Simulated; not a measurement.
Relaxed (101̅) slab cut from Na (space group C2/m (No. 12)); the slab's formula is Na, its outer planes Na (top) and Na (bottom):

```xyz
10
Lattice="3.7613 0.0000 0.0000 0.0000 10.0008 0.0000 0.0000 0.0000 23.8559" Properties=species:S:1:pos:R:3 pbc="T T T"
Na    1.8807    2.0251    7.5749
Na    0.0000    9.0485    8.9343
Na    1.8807    5.6475    8.8653
Na    0.0000    2.7462   10.4852
Na    1.8807    9.8684   12.0148
Na    0.0000    6.6192   11.8410
Na    1.8807    3.7406   13.3707
Na    0.0000    0.8393   14.9905
Na    1.8807    7.4391   14.9215
Na    0.0000    4.4617   16.2810
```

Level of theory: DFT PBE, scalar-relativistic, plane waves, PAW. Settings: cutoff 420 eV, Γ-centred mesh 9×4×1 on the computed 10-atom cell, Gaussian smearing of 0.10 eV; no spin polarisation. The cell repeats along c with a dipole correction in the vacuum.

The potential is the smooth part; its values at the atoms depend on the PAW datasets.

Q: How does the plane-averaged electrostatic potential energy of an electron run along c, counted from the Fermi level?

A: (z (Å), V (eV)): (2.68, 2.72), (2.98, 2.72), (3.28, 2.71), (3.58, 2.71), (3.88, 2.71), (4.17, 2.71), (4.47, 2.70), (4.77, 2.68), (5.07, 2.66), (5.37, 2.62), (5.67, 2.56), (5.96, 2.45), (6.26, 2.27), (6.56, 2.00), (6.86, 1.54), (7.16, 0.52), (7.45, -0.68), (7.75, -0.90), (8.05, -0.38), (8.35, -0.82), (8.65, -2.68), (8.95, -3.41), (9.24, -1.82), (9.54, 0.07), (9.84, 0.56), (10.14, -0.02), (10.44, -0.71), (10.74, -0.45), (11.03, 0.16), (11.33, -0.36), (11.63, -2.19), (11.93, -3.32), (12.23, -2.19), (12.52, -0.36), (12.82, 0.16), (13.12, -0.45), (13.42, -0.71), (13.72, -0.02), (14.02, 0.56), (14.31, 0.07), (14.61, -1.82), (14.91, -3.41), (15.21, -2.68), (15.51, -0.82), (15.80, -0.38), (16.10, -0.90), (16.40, -0.68), (16.70, 0.52), (17.00, 1.54), (17.30, 2.00), (17.59, 2.27), (17.89, 2.45), (18.19, 2.56), (18.49, 2.62), (18.79, 2.66), (19.08, 2.68), (19.38, 2.70), (19.68, 2.71), (19.98, 2.71), (20.28, 2.71), (20.58, 2.71), (20.87, 2.72), (21.17, 2.72)

The vacuum level lies 2.72 eV above the Fermi level.

The reference crystal is a form of Na, which isn't its usual structure.

Wall-clock times: PBE cell relaxation (3 atoms), 2.4 min on 2 threads; PBE relaxation (10 atoms), 15 min on one thread. The processor wasn't recorded. Launch command of the longer: `dft run input.yaml --threads 1 --pin off --max-ram 3072MiB --backend cpu --events-out ev --progress --plain --runs-dir out`. The times give a sense of scale, and aren't a controlled comparison. The program was a development build.
